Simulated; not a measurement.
Levels of theory for RbBiS2 (R-3m)

All numbers come from a PAW code. Calculated for a static, non-magnetic cell.

A 4-atom cell of RbBiS2 (R-3m) from a materials database, relaxed with r2SCAN. Space group R-3m (No. 166), trigonal; conventional cell a = 4.160 Å, c = 23.130 Å, 28.88 Å³ an atom. Rb is surrounded by 6 S at 3.32 Å; Bi is surrounded by 6 S at 2.86 Å; S is surrounded by 3 Bi at 2.86 Å and 3 Rb at 3.32 Å.

```cif
data_structure
_symmetry_space_group_name_H-M 'P 1'
_symmetry_Int_Tables_number 1
_cell_length_a 8.0754
_cell_length_b 8.0754
_cell_length_c 8.0754
_cell_angle_alpha 29.849
_cell_angle_beta 29.849
_cell_angle_gamma 29.849
_cell_volume 115.52
loop_
_atom_site_label
_atom_site_type_symbol
_atom_site_fract_x
_atom_site_fract_y
_atom_site_fract_z
_atom_site_occupancy
Rb1 Rb 0.50000 0.50000 0.50000 1
Bi1 Bi 0.00000 0.00000 0.00000 1
S1 S 0.73392 0.73392 0.73392 1
S2 S 0.26608 0.26608 0.26608 1
```

Gaps on the r2SCAN cell, each the least over its mesh and the special points:
```csv
level,k mesh,gap (eV),kind,edges,least direct gap (eV),rough cost
LDA,8×8×8,1.23,indirect,T–H₂ (0.76) → T,1.61,22 core-seconds
PBE,8×8×8,1.38,indirect,T–H₂ (0.70) → T,1.76,28 core-seconds
PBE+SOC,8×8×8,0.93,indirect,T–H₂ (0.76) → T,1.31,2.9 core-minutes
r2SCAN,8×8×8,1.68,indirect,T–H₂ (0.76) → T,2.07,60 core-seconds
"G0W0@PBE (344 empty bands, 120 eV, 4×4×4)",4×4×4,2.00,–,T–H₂ (0.79) → T (mesh),–,27 core-minutes
```
PBE: smearing of 0.02 eV; the others have fixed occupations.
Wave cutoffs: 420 eV, 500 eV (r2SCAN).
Points off the special ones are mesh points or PBE's searched band edges, reused at the other levels.
The G0W0 gap is PBE's gap over the path plus the quasiparticle shift read on the mesh. No extrapolation in bands, cutoff or mesh was made for G0W0.
Costs come from shared machines and give only the order; PBE's includes the band path. The runs had 2 threads of Arm Neoverse N1, on a shared host.

The r2SCAN gap is indirect, 1.68 eV (T–H₂ (0.76 of the way from T) to T), below the direct gap of 2.07 eV at T. Spin-orbit coupling changes the PBE gap by -0.45 eV, to 0.93 eV.

Set against the finite-basis gap of 2.00 eV from G0W0@PBE (344 empty bands, 120 eV, 4×4×4), the closest functional is r2SCAN, which differs by -0.32 eV; G0W0 itself took about 27 times r2SCAN's cost. The others: PBE -0.62, LDA -0.77 eV. The yardstick's own error is a tenth of an eV or more. Spin-orbit coupling moves the least or the direct gap by up to 0.46 eV, so it has to be included where a tenth of an eV counts. All these functionals give a gap of the same kind, indirect.

PBE (ground state on 6×6×6): The clamped-ion dielectric constant comes out as 8.78 along x and y, 4.75 along z. Born charges, averaged over directions: Rb +1.32, Bi +4.56, S -2.94 e.

Only the levels marked +SOC include spin-orbit coupling.
